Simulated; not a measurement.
AlAs: what 8 defects on Al sites do to their neighbours

Host: AlAs (zinc blende type, F-43m), a cell from the COD. Each run holds one defect in a supercell and relaxes the ions at the host's lattice; DFT with the program (plane waves and PAW, scalar-relativistic, PBE). Charged cells have a uniform background.

| defect | cell charge | atoms in the cell | neighbours in the host (Å) | after relaxing (Å) | change (%) | gap on the mesh (eV) | absolute moment (μB) |
| --- | --- | --- | --- | --- | --- | --- | --- |
| Si for Al | +1 | 54 | 4 As at 2.45 | 2.40 | -2.2 | 1.3 | run without spin |
| Ti for Al | +1 | 54 | 4 As at 2.45 | 2.47 | +0.7 | 0.9 | run without spin |
| Fe for Al | -1 | 54 | 4 As at 2.45 | 2.40 | -1.9 | none | 4.1 |
| Ga for Al | 0 | 54 | 4 As at 2.45 | 2.46 | +0.3 | 1.5 | run without spin |
| Y for Al | 0 | 54 | 4 As at 2.45 | 2.69 | +9.8 | 1.4 | run without spin |
| Zr for Al | +1 | 54 | 4 As at 2.45 | 2.58 | +5.3 | 1.2 | run without spin |
| In for Al | 0 | 54 | 4 As at 2.45 | 2.59 | +5.6 | 1.4 | run without spin |
| Hf for Al | +1 | 54 | 4 As at 2.45 | ? | ? | ? | run without spin |

Q: Estimate the withheld values for Hf for Al (+1).

A: after relaxing (Å): 2.57; change (%): +4.7; gap on the mesh (eV): 1.4. The neighbours move outwards for Y for Al, Zr for Al (+1), In for Al and Hf for Al (+1). They move inwards for Si for Al (+1) and Fe for Al (-1). The widest shell is that of Y for Al (+9.8 %), the tightest that of Si for Al (+1) (-2.2 %). Over the substituted atoms the rank correlation of the mean distance with the covalent radius of the new atom is 0.83; the charge of the cells differs too.

A straight line through the other 7 rows, mean distance = 2.046 + 0.317 × covalent radius (rms miss 0.06 Å), gives 2.60 Å for covalent radius = 1.75, inside the range of the rows; the run gives 2.57 Å, no farther from the line than the rows themselves.

The perfect cells hold 54 atoms, so the defects feel their images. No gap above 0.1 eV remains in the cell of Fe for Al (-1), so the state there may be spread over the cell or only partly filled; the count of electrons, a small gap of the host in PBE or the small cell can cause that. The open d or f shell of Fe is treated in PBE without a Hubbard term. The atoms started on their sites, so minima off the site may be missed. Runs in which the defect rebuilt its surroundings (a neighbour moved by more than 0.75 Å, or the shell split) are left out, so the table shows the tamer cases.

Run times: 8 timed runs behind this (inputs of 54 atoms) needed 63 s to 4.4 min of wall time each (median 1.9 min), on 4 threads of various AMD EPYC, Arm Neoverse and Intel Xeon processors. Launch command of the longest: `dft run input.yaml --threads 4 --pin off --max-ram 10240MiB --backend cpu --events-out ev --progress --plain --runs-dir out`. The machines were shared, so the times are rough. The program was a development build.
